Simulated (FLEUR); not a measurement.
## Cs2O under changes of volume

One of the cells (33.099 Å³/atom); the others are scaled copies at fixed shape and fractional positions:

```xyz
3
Lattice="2.1280 1.2286 6.3300 -2.1280 1.2286 6.3300 0.0000 -2.4572 6.3300" Properties=species:S:1:pos:R:3 pbc="T T T"
Cs    0.0000    0.0000   14.1286
Cs    0.0000    0.0000    4.8614
O     0.0000    0.0000    0.0000
```

| Item | Value |
| --- | --- |
| Program | FLEUR MaX-R8.1 (later development tree) |
| Functional | PBE |
| Potentials or basis | all-electron |
| Basis | FLAPW |
| Kmax | 3.8 1/bohr |
| k mesh | 7 × 7 × 7 |
| Occupations | fermi-dirac, width 0.05 eV |
| Spin | no spin polarisation |

```csv
volume (Å³/atom),energy over the lowest point (meV/atom),gap on the mesh (eV)
31.113,26.39,1.39
31.775,16.53,1.32
32.437,?,?
33.099,4.21,1.18
33.761,1.18,1.11
34.423,0.00,1.05
35.085,0.41,0.99
```

Problem. What does the run at 32.437 Å³/atom give?

Solution. Energy over the lowest point 9.23 meV/atom; gap on the mesh 1.25 eV.

Worked out: A Birch-Murnaghan fit of order 3 (a polynomial in V^(-2/3)) to the other rows has its minimum at 34.57 Å³/atom with B0 = V·E''(V) = 19.9 GPa and B' = 4.9 at fixed shape and positions, which overstates the stiffness. It gives 9.23 meV/atom at 32.437 Å³/atom, against the run's 9.23. A straight line through the other rows of the gap, of slope -3.35 eV per unit of ln V, gives 1.25 eV, against the run's 1.25.

Energies are extrapolated to zero smearing.

Caveats: spin-orbit coupling is left out, which moves the levels of the heavy elements; an odd mesh through Γ misses points on the zone boundary, where band edges often lie.

Time and hardware: 7 timed runs behind this (PBE equation of state; inputs of 3 atoms) took 2.6 to 3.5 min of wall time each (median 3 min), on one thread of Arm Neoverse V2. Launch command: `inpgen -f crystal.txt -profile fastHighL; fleur_MPI`. The hosts were shared with other jobs.
